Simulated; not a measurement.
Mn3ZnN:

```
Zn Mn N
1.0
     3.90200    0.00000    0.00000
     0.00000    3.90200    0.00000
     0.00000    0.00000    3.90200
Zn Mn N
1 3 1
Cartesian
  0.0000 0.0000 0.0000
  1.9510 1.9510 0.0000
  1.9510 0.0000 1.9510
  0.0000 1.9510 1.9510
  1.9510 1.9510 1.9510
```

Base run:

```yaml
Program: an electronic-structure code
Functional: PBE
Potentials_or_basis: built-in PAW
Cutoff: "420 eV (not typed: the program's choice for these potentials)"
k_mesh: 5 × 5 × 5
Occupations: fermi-dirac, width 0.05 eV
Spin: non-collinear spin, random start
Starting_moments: "[[0.0, -0.0, 0.0], [0.32, -0.191, 2.3], [1.669, -0.505, -4.159], [0.417, -1.69, 0.564], [-0.0, -0.0, -0.0]] μB"
```

Its results: band gap on the k mesh none (metal or under the smearing width); pressure -4.3 GPa.

Problem. The run is repeated on the same cell with these changes: k mesh from 5 × 5 × 5 to 7 × 7 × 7; spin from non-collinear spin, random start to no spin polarisation. What comes out?

Solution. Band gap on the k mesh none (metal or under the smearing width); pressure -22.2 GPa.

Several settings changed at once, so the effect can't be laid on one alone.

Caveats: the starting moments weren't kept (some runs).

Cost: of two timed runs behind this (PBE single point; inputs of 5 atoms), the shorter needed 1.2 s of wall time and the longer 59 s, on 2 threads of Arm Neoverse V2. Launch command: `dft run input.yaml --threads 2 --pin off --max-ram 5632MiB --backend cpu --events-out ev --progress --plain --runs-dir out`. The hosts were shared, and the program was a development build.
